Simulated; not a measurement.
## How much do the gradients of Ca₃SiO₅ depend on the method?

Cell: a computed structure from the Materials Project (it need not be an observed phase).

Space group R3m:H (No. 160); a = 7.1798, c = 25.4651 Å, γ = 120.00°.

```csv
site,Wyckoff,site symmetry,x,y,z
Ca1,9b,.m,0.8332,0.1668,0.6648
Ca3,9b,.m,0.6992,0.8496,0.5545
Ca4,9b,.m,0.8497,0.6993,0.4425
Si10,3a,3m,0.0000,0.0000,0.7786
Si11,3a,3m,0.0000,0.0000,0.9926
Si12,3a,3m,0.0000,0.0000,0.2137
O13,3a,3m,0.0000,0.0000,0.9271
O14,9b,.m,0.4184,0.2092,0.5699
O15,9b,.m,0.2078,0.7922,0.4657
O16,3a,3m,0.0000,0.0000,0.7143
O19,9b,.m,0.4163,0.2081,0.3481
O20,3a,3m,0.0000,0.0000,0.1479
O23,3a,3m,0.0000,0.0000,0.4997
O25,3a,3m,0.0000,0.0000,0.6140
O26,3a,3m,0.0000,0.0000,0.3842
```

One atom of each set is listed; the run and its k-mesh use a cell of 27 atoms with edges of 9.45, 9.45, 9.45 Å.

First run. Computed with an electronic-structure code: DFT, PBE, plane waves and PAW, scalar-relativistic, 420 eV cutoff, Γ-centred 4×4×4 k-points, Fermi–Dirac smearing 0.02 eV.

| site | V_zz (10²¹ V/m²) | η |
| --- | --- | --- |
| Ca1 | -3.07 | 0.45 |
| Ca3 | -1.35 | 0.43 |
| Ca4 | -1.72 | 0.05 |
| Si11 | 0.26 | 0.00 |
| Si12 | 0.25 | 0.00 |
| O13 | 4.65 | 0.00 |
| O14 | 4.02 | 0.26 |
| O15 | 3.45 | 0.04 |
| O16 | 2.16 | 0.00 |
| O19 | 3.52 | 0.16 |
| O20 | 4.83 | 0.00 |
| O23 | -0.49 | 0.00 |
| O25 | -3.28 | 0.00 |
| O26 | 0.38 | 0.00 |

Second run. The same atoms and settings, except that the functional is r2SCAN and the cutoff is 500 eV.

Task: What does the second run give?

Result: 

```csv
site,V_zz,η,change of V_zz
Ca1,-3.16,0.45,-0.09
Ca3,-1.40,0.43,-0.05
Ca4,-1.78,0.03,-0.06
Si11,0.28,0.00,+0.02
Si12,0.27,0.00,+0.02
O13,4.68,0.00,+0.03
O14,3.88,0.26,-0.14
O15,3.24,0.02,-0.21
O16,1.90,0.00,-0.26
O19,3.34,0.15,-0.18
O20,4.85,0.00,+0.02
O23,-0.61,0.00,-0.12
O25,-3.59,0.00,-0.31
O26,0.46,0.00,+0.08
```

The largest change of V_zz is on O25, from -3.28 to -3.59. In per cent, |V_zz| changes by +3 to +4 on Ca, -12 to +10 on O (all sites that start above 0.5). The table leaves out 1 of the 15 sites, with |V_zz| up to 0.20; their tensors move by 0.01 at most along any direction. The statements above cover all sites.

For the second run: The largest force is 0.5 eV/Å, so the atoms aren't at the calculated equilibrium and relaxing them would move these values.

Time and hardware: of two timed runs behind this (inputs of 27 atoms), the shorter took 1.7 min of wall time and the longer 3.2 min, on one thread of Arm Neoverse V2. Launch command: `dft run input.yaml --threads 1 --pin off --max-ram 2560MiB --backend cpu --events-out ev --progress --plain --runs-dir out`. The hosts were shared, so the times are rough. The program was a development build.
